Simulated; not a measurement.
# TiPt: equation of state, part 2 of 2

How stiff is TiPt, and at what volume does the pressure vanish? The cell is scaled evenly, atoms carried along, and solved with LAPW, PAW and all-electron datasets made for the crystal.

DFT PBEsol; a database cell (COD). «Crystal datasets» are all-electron PAW datasets made for this crystal. Earlier steps stand in the parts before.

### Step 10. Volume × 1.01, crystal datasets

Contents of input.yaml:

```yaml
crystal:
  lattice:
    - [3.2026047291, 0.0, 0.0]
    - [0.0, 3.2026047291, 0.0]
    - [0.0, 0.0, 3.2026047291]
  atoms:
    - { symbol: Ti, position: [0.5, 0.5, 0.5] }
    - { symbol: Pt, position: [0.0, 0.0, 0.0] }
kpoints:
  mp_grid: { grid: [10, 10, 10] }
scf:
  occupations: { method: fermi_dirac, width: 0.05 }
hamiltonian:
  xc: pbesol
  pseudopotentials: { kind: all_electron, datasets: crystal }
output:
  forces: true
  stress: true
  eigenvalues: true
  efg: { contact_densities: true }
```

Run with:

```sh
$ dft run input.yaml --threads 1 --pin off --max-ram 3072MiB --backend cpu --events-out ev --progress --plain --runs-dir out
```

Output, cut to the lines that bear on the results:

```text
[...]
band count auto-derived: 13 (N_el = 14.0; filled up to band 7; 11 by the electrons, moments and atoms)
Pt: output.efg is read without spin–orbit coupling, which moves field gradients at and beside such atoms by some per cent and up to a factor of two; PAW files take it under magnetization.noncollinear and magnetization.spin_orbit
[...]
Pseudopotentials: kind: all_electron
Pseudopotential: Ti, paw, valence charge 12, recommended cutoff 260 eV (normal), Koelling and Harmon's equation, gaussian nucleus
Pseudopotential: Pt, paw, valence charge 18, recommended cutoff 260 eV (normal), Koelling and Harmon's equation, gaussian nucleus
Functional definition: PBEsol
[...]
Crystal: 2 atoms, lattice volume = 32.848 Å³
Basis set: ecut = 260 eV, 305 PW (Γ), exchange–correlation on 36×36×36 points (8 copies of the dense FFT grid, shifted against one another)
[...]
  atom   1  Ti    -0.00000000    -0.00000000     0.00000000
  atom   2  Pt    -0.00000000    -0.00000000    -0.00000000
[...]
--- Stress (GPa, compression-positive) ---
      -10.350862       0.000000       0.000000
        0.000000     -10.350862       0.000000
        0.000000       0.000000     -10.350862
  P = ⅓ Tr σ = -10.3509 GPa (-103.509 kbar)
  It holds what live shells' own plane waves past their cutoff add
--- PAW observables at the nuclei: V_zz in 10²¹ V/m², potentials from the cell's mean, atoms counted from 1 ---
  atom   1  Ti V_zz =    -0.000000   η = 0.0000   by run symmetry: forbidden
            electrostatic potential = -2535.565951 V   contact ρ = 56688.235956 e/Å³
  atom   2  Pt V_zz =    -0.000000   η = 0.0000   by run symmetry: forbidden
            electrostatic potential = -16117.985301 V   contact ρ = 12062416.161997 e/Å³
--- Band table (eV; the first three rows and the last of 56) ---
  k-point 0: bands = ["12.1403", "15.2345", "15.2345", "17.7978", "17.7978", "17.7978", "21.3217", "21.3217", "22.8705", "22.8705", "22.8705"]
[...]
```

Run time: 6.9 s. Hardware: 1 thread of Arm Neoverse V2, shared host; peak memory 0.48 GiB.

Read from it: pressure -10.35 GPa; no gap.

### Step 11. Volume × 1.04, LAPW

Contents of input.yaml:

```yaml
crystal:
  lattice:
    - [3.234004817, 0.0, 0.0]
    - [0.0, 3.234004817, 0.0]
    - [0.0, 0.0, 3.234004817]
  atoms:
    - { symbol: Ti, position: [0.5, 0.5, 0.5] }
    - { symbol: Pt, position: [0.0, 0.0, 0.0] }
kpoints:
  mp_grid: { grid: [10, 10, 10] }
  band_path:
    path:
      - [0.0, 0.0, 0.0]
      - [0.0, 0.5, 0.0]
      - [0.5, 0.5, 0.0]
      - [0.0, 0.0, 0.0]
      - [0.5, 0.5, 0.5]
      - [0.0, 0.5, 0.0]
      - [0.5, 0.5, 0.5]
      - [0.5, 0.5, 0.0]
    npoints: 5
scf:
  occupations: { method: fermi_dirac, width: 0.05 }
hamiltonian:
  xc: pbesol
  pseudopotentials: { kind: all_electron, lapw: { basis_error: 0.0005 } }
output:
  forces: true
  stress: true
  eigenvalues: true
```

Run with:

```sh
$ dft run input.yaml --threads 1 --pin off --max-ram 3072MiB --backend cpu --events-out ev --progress --plain --runs-dir out
```

Output, cut to the lines that bear on the results:

```text
LAPW: plane waves up to 8.353 Å⁻¹, error target 5.0e-4 eV per atom; small_component_spin mean_spin; Ti in spheres of 1.361 Å, 12 of its electrons in bands, Dirac shells []; Pt in spheres of 1.440 Å, 42 of its electrons in bands, Dirac shells []
[...]
[... 4 set-up lines as earlier in the session ...]
[...]
Crystal: 2 atoms, lattice volume = 33.824 Å³
Basis set: ecut = 265.8272557388067 eV, 341 PW (Γ), exchange–correlation at level 2
Bands: 33, of which v1, the nominal top of the filled ones, is band 27 counted from 1 (26 counted from 0)
[... 2 set-up lines as earlier in the session ...]
k-points: 56 of 1000
[...]
the basis was enlarged: its passes take 380.6 KiB over the memory plan, 1 of 1 planned eigensolver slots
[...]
SCF iter  11: F=-524027.163296 eV  HF=-524027.163296 eV  |F-HF|=1.65e-8  |Δ(HF+E_count)|=   2.65e-8  Δρ=3.63e-6  dr2=9.07e-9  ethr=6.84e-11  ⟨swp⟩=2.0  Hψ=5508  notcnv=0
[...]
NSCF: frozen V_eff on 36 k-points
SCF converged after 11 iterations
Free energy (F): -524027.163296 eV
[...]
E sigma→0 (E₀):  -524027.152683 eV
Entropy (-TS):   -0.021227 eV (-10.613 meV/atom)
Fermi energy:    19.964498 eV
[...]
--- Forces (eV/Å), atoms counted from 1 ---
  atom   1  Ti    -0.00000000    -0.00000000     0.00000000
  atom   2  Pt    -0.00000000    -0.00000000     0.00000000
[...]
--- Stress (GPa, compression-positive) ---
      -14.557445      -0.000000       0.000000
       -0.000000     -14.557445       0.000000
        0.000000       0.000000     -14.557445
  P = ⅓ Tr σ = -14.5574 GPa (-145.574 kbar)
--- Band table (eV; the first three rows and the last of 56) ---
[...]
```

Run time: 24 s. Hardware: 1 thread of Arm Neoverse V2, shared host; peak memory 0.4 GiB.

This run gives: pressure -14.56 GPa; no gap.

### Step 12. Volume × 1.04, PAW

Contents of input.yaml:

```yaml
crystal:
  lattice:
    - [3.234004817, 0.0, 0.0]
    - [0.0, 3.234004817, 0.0]
    - [0.0, 0.0, 3.234004817]
  atoms:
    - { symbol: Ti, position: [0.5, 0.5, 0.5] }
    - { symbol: Pt, position: [0.0, 0.0, 0.0] }
kpoints:
  mp_grid: { grid: [10, 10, 10] }
scf:
  occupations: { method: fermi_dirac, width: 0.05 }
hamiltonian:
  xc: pbesol
  pseudopotentials: { kind: paw }
output:
  forces: true
  stress: true
  eigenvalues: true
  efg: { contact_densities: true }
  write_density: true
  write_potential: true
  elf: true
  volumetric_format: npy
```

Run with:

```sh
$ dft run input.yaml --threads 1 --pin off --max-ram 3072MiB --backend cpu --events-out ev --progress --plain --runs-dir out
```

Output, cut to the lines that bear on the results:

```text
Pt: output.efg is read without spin–orbit coupling, which moves field gradients at and beside such atoms by some per cent and up to a factor of two; PAW files take it under magnetization.noncollinear and magnetization.spin_orbit
[...]
[... 4 set-up lines as earlier in the session ...]
[...]
Crystal: 2 atoms, lattice volume = 33.824 Å³
Basis set: ecut = 420 eV, 691 PW (Γ), exchange–correlation on 48×48×48 points (8 copies of the dense FFT grid, shifted against one another)
Bands: 19, of which v1, the nominal top of the filled ones, is band 15 counted from 1 (14 counted from 0)
[... 2 set-up lines as earlier in the session ...]
k-points: 56 of 1000
[...]
  atom   2  Pt     0.00000000    -0.00000000    -0.00000000
[...]
--- Stress (GPa, compression-positive) ---
      -14.548611      -0.000000       0.000000
        0.000000     -14.548611       0.000000
        0.000000       0.000000     -14.548611
  P = ⅓ Tr σ = -14.5486 GPa (-145.486 kbar)
--- PAW observables at the nuclei: V_zz in 10²¹ V/m², potentials from the cell's mean, atoms counted from 1 ---
  atom   1  Ti V_zz =    +0.000000   η = 0.0000   by run symmetry: forbidden
            electrostatic potential = -2536.198998 V   contact ρ = 56640.950854 e/Å³
  atom   2  Pt V_zz =    +0.000000   η = 0.0000   by run symmetry: forbidden
            electrostatic potential = -16120.165004 V   contact ρ = 12069534.240574 e/Å³
--- Band table (eV; the first three rows and the last of 56) ---
  k-point 0: bands = ["-81.3599", "-40.1631", "-35.5076", "-35.5076", "-35.5076", "-16.4205", "-16.4205", "-16.4205", "8.9441", "12.0609", "12.0609", "14.5005", "14.5005", "14.5005", "17.9040", "17.9040", "19.3837", "19.3837", "19.3837"]
[...]
```

It took 4.3 s on 1 thread of Arm Neoverse V2, shared host; peak memory 0.4 GiB.

This run gives: pressure -14.55 GPa; no gap.

### Step 13. Volume × 1.04, crystal datasets

input.yaml: that of step 12 with these lines changed.

```diff
@@ -14,3 +14,3 @@
   xc: pbesol
-  pseudopotentials: { kind: paw }
+  pseudopotentials: { kind: all_electron, datasets: crystal }
 output:
@@ -20,5 +20 @@
   efg: { contact_densities: true }
-  write_density: true
-  write_potential: true
-  elf: true
-  volumetric_format: npy
```

Run with:

```sh
$ dft run input.yaml --threads 1 --pin off --max-ram 3072MiB --backend cpu --events-out ev --progress --plain --runs-dir out
```

Output, cut to the lines that bear on the results:

```text
[...]
band count auto-derived: 13 (N_el = 14.0; filled up to band 7; 11 by the electrons, moments and atoms)
Pt: output.efg is read without spin–orbit coupling, which moves field gradients at and beside such atoms by some per cent and up to a factor of two; PAW files take it under magnetization.noncollinear and magnetization.spin_orbit
[...]
[... 4 set-up lines as earlier in the session ...]
[...]
Crystal: 2 atoms, lattice volume = 33.824 Å³
Basis set: ecut = 260 eV, 341 PW (Γ), exchange–correlation on 36×36×36 points (8 copies of the dense FFT grid, shifted against one another)
[...]
  atom   1  Ti     0.00000000     0.00000000     0.00000000
  atom   2  Pt     0.00000000     0.00000000     0.00000000
[...]
--- Stress (GPa, compression-positive) ---
      -14.554512       0.000000       0.000000
        0.000000     -14.554512       0.000000
        0.000000       0.000000     -14.554512
  P = ⅓ Tr σ = -14.5545 GPa (-145.545 kbar)
  It holds what live shells' own plane waves past their cutoff add
--- PAW observables at the nuclei: V_zz in 10²¹ V/m², potentials from the cell's mean, atoms counted from 1 ---
  atom   1  Ti V_zz =    +0.000000   η = 0.0000   by run symmetry: forbidden
            electrostatic potential = -2534.740316 V   contact ρ = 56687.896259 e/Å³
  atom   2  Pt V_zz =    -0.000000   η = 0.0000   by run symmetry: forbidden
            electrostatic potential = -16117.322650 V   contact ρ = 12062400.473135 e/Å³
--- Band table (eV; the first three rows and the last of 56) ---
  k-point 0: bands = ["11.6037", "14.7214", "14.7214", "17.1629", "17.1629", "17.1629", "20.5661", "20.5661", "22.0451", "22.0451", "22.0451"]
[...]
```

It took 7.4 s on 1 thread of Arm Neoverse V2, shared host; peak memory 0.46 GiB.

In short: pressure -14.55 GPa; no gap.

### Step 14. The equation of state

| method | volume (Å³/atom) | F above the lowest (meV/atom) | pressure (GPa) |
| --- | --- | --- | --- |
| LAPW | 15.286 | 0.0 | 2.86 |
| LAPW | 15.936 | 5.7 | -5.34 |
| LAPW | 16.424 | 29.8 | -10.35 |
| LAPW | 16.912 | 67.9 | -14.56 |
| PAW | 15.286 | 0.0 | 2.87 |
| PAW | 15.936 | 5.6 | -5.33 |
| PAW | 16.424 | 29.7 | -10.34 |
| PAW | 16.912 | 67.8 | -14.55 |
| crystal datasets | 15.286 | – | 2.86 |
| crystal datasets | 15.936 | – | -5.34 |
| crystal datasets | 16.424 | – | -10.35 |
| crystal datasets | 16.912 | – | -14.55 |

### Step 15. Outcome

The summary covers parts 1 to 2.

```
                                  quantity           value
                 equilibrium volume (LAPW)  15.496 Å³/atom
                       bulk modulus (LAPW)         203 GPa
            its pressure derivative (LAPW)             4.6
                  equilibrium volume (PAW)  15.497 Å³/atom
                        bulk modulus (PAW)         203 GPa
             its pressure derivative (PAW)             4.6
     equilibrium volume (crystal datasets)  15.496 Å³/atom
           bulk modulus (crystal datasets)         203 GPa
its pressure derivative (crystal datasets)             4.6
```

By LAPW, the pressure vanishes at 15.50 Å³/atom (-4.7 % from the starting cell) and the bulk modulus there is 203 GPa (Birch-Murnaghan, third order). PAW's volume lies less than 0.01 % and its modulus less than 0.1 % from LAPW's. No thermal or zero-point expansion is included. Spin-orbit coupling is left out, though the cell holds Pt; in elements this heavy it can shift bands and gaps by tenths of an eV.
